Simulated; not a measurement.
The system is EuGe3Pt.

```
CELL_PARAMETERS angstrom
-2.23165 2.23165 5.03125
2.23165 -2.23165 5.03125
2.23165 2.23165 -5.03125
ATOMIC_POSITIONS crystal
Pt 0.64751 0.64751 0.00000
Eu 0.00000 0.00000 0.00000
Ge 0.25688 0.75688 0.50000
Ge 0.75688 0.25688 0.50000
Ge 0.40450 0.40450 0.00000
```

```yaml
Program: an electronic-structure code
Task: relaxation of cell and atoms
Functional: revPBE
Potentials_or_basis: built-in PAW
Cutoff: "420 eV (not typed: the program's choice for these potentials)"
k_mesh: 8 × 8 × 8
Occupations: fermi-dirac, width 0.05 eV
Spin: collinear spin, ferromagnetic start
Starting_moments: "[0.0, 7.0, 0.0, 0.0, 0.0] μB"
```

At the start: volume 20.05 Å³/atom.

Q: How do energy, volume and symmetry change on relaxing?

A: It ends after 5 steps and the volume is 21.00 Å³/atom (+4.8 %); space group I4mm (No. 107, to 0.05 Å); moment 6.79 μB per cell.

The path:
```
step  energy change (eV)  largest force (eV/Å)  volume (Å³)
   1              0.0000                0.1858       100.23
   2             -0.0574                0.0696       106.12
   3             -0.0615                0.0101       105.12
   4             -0.0616                0.0036       105.00
   5             -0.0633                0.0035       105.00
```

Final structure:
```
Pt Eu Ge
1.0
    -2.27213    2.27213    5.08463
     2.27213   -2.27213    5.08463
     2.27213    2.27213   -5.08463
Pt Eu Ge
1 1 3
Cartesian
  0.0000 0.0000 6.5898
  0.0000 0.0000 -0.0157
  2.2721 0.0000 2.6180
  0.0000 2.2721 2.6180
  0.0000 0.0000 4.1126
```

Caveat: the plane-wave basis is chosen anew once the cell has moved, so the energies of steps on either side of that aren't comparable; without U or exact exchange the f levels are misplaced, which can close gaps and shift moments and volumes; the PAW data sets come from PBE, with cores solved anew for the run's functional, which leaves a small shift of forces and pressure.

Cost: the revPBE cell relaxation behind this (5 atoms in its input) took 2.6 min of wall time on 2 threads of Intel Xeon Platinum 8488C (Sapphire Rapids), with a peak memory of 0.84 GiB. Launch command: `dft run input.yaml --threads 2 --pin off --max-ram 5632MiB --backend cpu --events-out ev --progress --plain --runs-dir out`. The host was shared with other jobs. The program was a development build.
